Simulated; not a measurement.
Crystal: Al2O3.

```
Al O
1.0
     2.39880    1.38495    4.46271
    -2.39880    1.38495    4.46271
     0.00000   -2.76990    4.46271
Al O
4 6
Direct
  0.69320 0.69320 0.69320
  0.30680 0.30680 0.30680
  0.50000 0.50000 0.50000
  0.00000 0.00000 0.00000
  0.10797 0.39604 0.72036
  0.27964 0.89203 0.60396
  0.60396 0.27964 0.89203
  0.39604 0.72036 0.10797
  0.72036 0.10797 0.39604
  0.89203 0.60396 0.27964
```

Measurements of this composition are mostly on another form, of space group No. 167.

| Item | Value |
| --- | --- |
| Program | unnamed code |
| Task | relaxation of cell and atoms |
| Functional | PBE |
| Potentials or basis | built-in PAW |
| Cutoff | 420 eV (not typed: the program's choice for these potentials) |
| k mesh | 7 × 7 × 7 |
| Occupations | fermi-dirac, width 0.05 eV |
| Spin | no spin polarisation |

At the start: volume 8.90 Å³/atom.

Where does the relaxation end?

It ends after 8 steps and the volume is 9.21 Å³/atom (+3.6 %); space group R-3 (No. 148, to 0.05 Å).

Step by step:
```
step  energy change (eV)  largest force (eV/Å)  volume (Å³)
   1              0.0000                0.2489        88.96
   2             -0.0433                0.1358        90.26
   3             -0.0581                0.0381        91.90
   4             -0.0579                0.0230        91.97
   5             -0.0580                0.0089        91.95
   6             -0.0769                0.0098        91.95
   7             -0.0762                0.0031        92.13
   8             -0.0773                0.0030        92.13
```

Final structure:
```xyz
10
Lattice="2.4247 1.3999 4.5235 -2.4247 1.3999 4.5235 0.0000 -2.7998 4.5235" Properties=species:S:1:pos:R:3 pbc="T T T"
Al    0.0000    0.0000    9.4060
Al    0.0000    0.0000    4.1643
Al    0.0000    0.0000    6.7852
Al    0.0000    0.0000    0.0000
O    -0.6998   -1.3117    5.5383
O    -1.4858   -0.0498    8.0321
O     0.7860   -1.2619    8.0321
O    -0.7860    1.2619    5.5383
O     1.4858    0.0498    5.5383
O     0.6998    1.3117    8.0321
```

Caveat: the plane-wave basis is chosen anew once the cell has moved, so the energies of steps on either side of that aren't comparable; the pressure holds a Pulay correction of +0.8 GPa for the finite cutoff.

The PBE cell relaxation behind this (10 atoms in its input) took 19 s of wall time on 4 threads of Arm Neoverse V2, with a peak memory of 0.49 GiB. Command: `dft run input.yaml --threads 4 --pin off --max-ram 11264MiB --backend cpu --events-out ev --progress --plain --runs-dir out`. The host was shared with other jobs. The program was a development build.
